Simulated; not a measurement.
This input for SnAu was spoiled on purpose:

```yaml
crystal:
  lattice:
    - [4.407023290368, 0.0, 0.0]
    - [-2.203511645184, 3.816594124528, 0.0]
    - [0.0, 0.0, 5.6253547355]
  atoms:
    - { symbol: Sn, position: [0.3333333333333, 0.6666666666667, 0.25] }
    - { symbol: Sn, position: [0.6666666666667, 0.3333333333333, 0.75] }
    - { symbol: Au, position: [0.0, 0.0, 0.0] }
    - { symbol: Au, position: [0.0, 0.0, 0.5] }
basis:
  ecutwfc: 420
  ecutrho_ratio: 4
kpoints:
  mp_grid: { grid: [10, 10, 6] }
hamiltonian:
  xc: pbe
  pseudopotentials: { kind: nc }
scf:
  occupations: { method: gaussian, width: 0.05 }
  max_iter: 75
output:
  forces: true
  stress: true
magnetization:
  spin_polarized: true
  spin_orbit: true
```

Launched as:
```sh
dft run input.yaml --threads 4 --pin off --max-ram 7168MiB --backend cpu --events-out ev --progress --plain --runs-dir out
```

Question: What is wrong with it?

Answer: Spin-orbit coupling on scalar files. Against the sound input: magnetization: {"noncollinear": true, "spin_orbit": true} → {"spin_polarized": true, "spin_orbit": true}; hamiltonian.pseudopotentials: {"kind": "nc"} (the cap on iterations is only a precaution).

What the program printed:

```
Error: 2 input errors — fix all and re-run
  1. inconsistent input (magnetization.spin_orbit, magnetization.noncollinear): true requires noncollinear: true — spin–orbit coupling acts on 2-spinor wavefunctions; set both flags
  2. inconsistent input (magnetization.spin_orbit, hamiltonian.pseudopotentials.kind): true requires a fully-relativistic hamiltonian.pseudopotentials.kind (nc_fr or paw_fr), or kind: all_electron without datasets and paw, which then solves Dirac's equation on LAPW. paw_fr resolves this project's PAW files (source: dft) by j as it reads them
```

The input was refused before any iteration. Cost: 0.09 s on 4 threads of AMD EPYC 7R43 64-Core Processor (Zen 3) (shared host), peak memory 0.042 GiB. The run before the change (PBE with spin–orbit coupling, 420 eV, 10×10×6 mesh) gave:

| run | P (GPa) | gap on the mesh (eV) | cell moment (μB) | largest force component (eV/Å) |
| --- | --- | --- | --- | --- |
| sound | 0.0 | metal | 0.00 (no moment typed) | 0.000 |

The chain of runs began from a cell as deposited in COD, expanded in volume. Of that entry: the entry's cell lengths or inner coordinates differ somewhat from later room-temperature determinations.
